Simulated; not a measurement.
Crystal: TeO2.

```
Te O
1.0
     4.35100    0.00000    0.00000
     0.00000    4.89800    0.00000
     0.00000    0.00000    8.57600
Te O
4 8
Cartesian
  1.5846 0.1489 5.1593
  3.7601 2.3001 3.4167
  2.7664 2.5979 7.7047
  0.5909 4.7491 0.8713
  3.3633 0.7102 4.5967
  1.1878 1.7388 3.9793
  0.9877 3.1592 8.2673
  3.1632 4.1878 0.3087
  1.4228 1.1804 6.6979
  3.5983 1.2686 1.8781
  2.9282 3.6294 6.1661
  0.7527 3.7176 2.4099
```

Measurements of this composition are mostly on another form, of space group No. 92.

| Item | Value |
| --- | --- |
| Program | unnamed code |
| Task | single point |
| Functional | PBE |
| Potentials or basis | built-in PAW |
| Cutoff | 420 eV (not typed: the program's choice for these potentials) |
| k mesh | 6 × 6 × 3 |
| Occupations | fermi-dirac, width 0.05 eV |
| Spin | no spin polarisation |

On this cell: pressure 6.3 GPa; largest force 0.782 eV/Å; band gap on the k mesh 2.98 eV, indirect (least direct gap 3.19 eV).

The same run follows on a disturbed copy (atoms moved at random, drawn with an rms of 0.05 Å):

```
Te O
1.0
     4.35100    0.00000    0.00000
     0.00000    4.89800    0.00000
     0.00000    0.00000    8.57600
Te O
4 8
Direct
  0.37483 0.02704 0.59912
  0.86080 0.47237 0.39298
  0.64932 0.53691 0.89531
  0.14062 0.97332 0.10099
  0.76597 0.14919 0.53132
  0.26994 0.36050 0.46513
  0.23016 0.64740 0.96273
  0.73681 0.85470 0.03485
  0.32189 0.24380 0.77894
  0.83370 0.26144 0.21992
  0.66785 0.73669 0.72242
  0.16605 0.75470 0.28559
```

Problem. What does the disturbed cell give?

Solution. The energy moves by +25.8 meV/atom; pressure 7.7 GPa; largest force 3.036 eV/Å; band gap on the k mesh 2.95 eV, indirect (least direct gap 3.16 eV).

Forces on the atoms (eV/Å):
```
Te  -1.271  0.366  0.224
Te   0.326  1.264  1.495
Te  -0.707 -2.247  1.914
Te   0.303 -0.390  0.602
O    0.713 -0.905  0.596
O   -0.328  0.310 -0.428
O    0.462 -0.461 -0.304
O   -0.276  0.961  0.589
O    0.033 -0.327  0.145
O   -0.461 -0.873 -1.663
O    0.681  1.435 -2.374
O    0.524  0.868 -0.797
```

Stress tensor (GPa, compression positive):
```
 5.11  1.04 -0.32
 1.04  7.86 -0.76
-0.32 -0.76 10.09
```

Caveats: odd divisions of the mesh miss points on the zone boundary, where band edges often lie, so the gap on the mesh can be too wide; spin-orbit coupling is left out, which moves the levels of the heavy elements.

A k mesh can miss the band edges.

Timing: of two timed runs behind this (PBE single point; inputs of 12 atoms), the shorter needed 17 s of wall time and the longer 24 s, on 4 threads of Arm Neoverse V1. Launch command: `dft run input.yaml --threads 4 --pin off --max-ram 11264MiB --backend cpu --events-out ev --progress --plain --runs-dir out`. The hosts were shared, so the times are rough. The program was a development build.
